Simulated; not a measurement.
**PtTe**

The computed numbers are results of r²SCAN, scalar-relativistic (collinear spin) in a plane-wave PAW code at 500 eV, Γ-centred 10×10×10 mesh, 0.05 eV Gaussian smearing. The datasets are the program's generated set soft_2.

```cif
data_structure
_symmetry_space_group_name_H-M 'P 1'
_symmetry_Int_Tables_number 1
_cell_length_a 7.2833
_cell_length_b 7.2833
_cell_length_c 7.2833
_cell_angle_alpha 31.648
_cell_angle_beta 31.648
_cell_angle_gamma 31.648
_cell_volume 94.46
loop_
_atom_site_label
_atom_site_type_symbol
_atom_site_fract_x
_atom_site_fract_y
_atom_site_fract_z
_atom_site_occupancy
Te1 Te 0.59578 0.59578 0.59578 1
Te2 Te 0.40422 0.40422 0.40422 1
Pt1 Pt 0.86936 0.86936 0.86936 1
Pt2 Pt 0.13064 0.13064 0.13064 1
```

The chain of runs began from a cell as deposited in COD, expanded in volume. Of that entry: the entry's cell lengths or inner coordinates differ somewhat from later room-temperature determinations.

The geometry is fixed. Moments are started on Pt in several ways. Signs follow the order of those atoms.

The starts:
- parallel, continued from the relaxation
- no spin polarisation
- antiferromagnetic in the cell, signs +-
- small parallel moments

Which start ends lowest, and how far above it lies the solution without spin polarisation?

No start ends more than 0.5 meV/atom under the solution without spin polarisation, so no stable magnetic order is resolved.

```json
{"start": "parallel, continued from the relaxation", "largest typed moment (μB)": "0.05", "ΔE (meV/atom)": "0.0", "gap on the mesh (eV)": "metal", "P (GPa)": "0.0", "final spin moments (μB)": "none"}
{"start": "no spin polarisation", "largest typed moment (μB)": "0.00", "ΔE (meV/atom)": "0.0", "gap on the mesh (eV)": "metal", "P (GPa)": "0.0", "final spin moments (μB)": "none"}
{"start": "antiferromagnetic in the cell, signs +-", "largest typed moment (μB)": "2.00", "ΔE (meV/atom)": "0.0", "gap on the mesh (eV)": "metal", "P (GPa)": "0.0", "final spin moments (μB)": "none"}
{"start": "small parallel moments", "largest typed moment (μB)": "0.50", "ΔE (meV/atom)": "0.0", "gap on the mesh (eV)": "metal", "P (GPa)": "0.0", "final spin moments (μB)": "none"}
```

The moments vanished in all starts.

The cell was relaxed in the state without moments.

Only orders that fit these small cells were tried.

Scalar-relativistic only: spin–orbit splittings of the heavy atoms' levels are missing. The structure is layered, and this functional has no dispersion term, so the layers' spacing is poorly fixed, often too long, and so is what hangs on it.

Cost: 5 of the runs behind this (inputs of 4 atoms) took 13 s to 4.6 min of wall time each (median 1.8 min), on 4 threads of Arm Neoverse V2. Of these: r2SCAN single point (3 runs), 13 s to 4.6 min each; r2SCAN fixed-volume relaxation, 2.5 min. Launch command: `dft run input.yaml --threads 4 --pin off --max-ram 7168MiB --backend cpu --events-out ev --progress --plain --runs-dir out`. Each time covers all that its run computed. The hosts were shared with other jobs. The program was a development build.
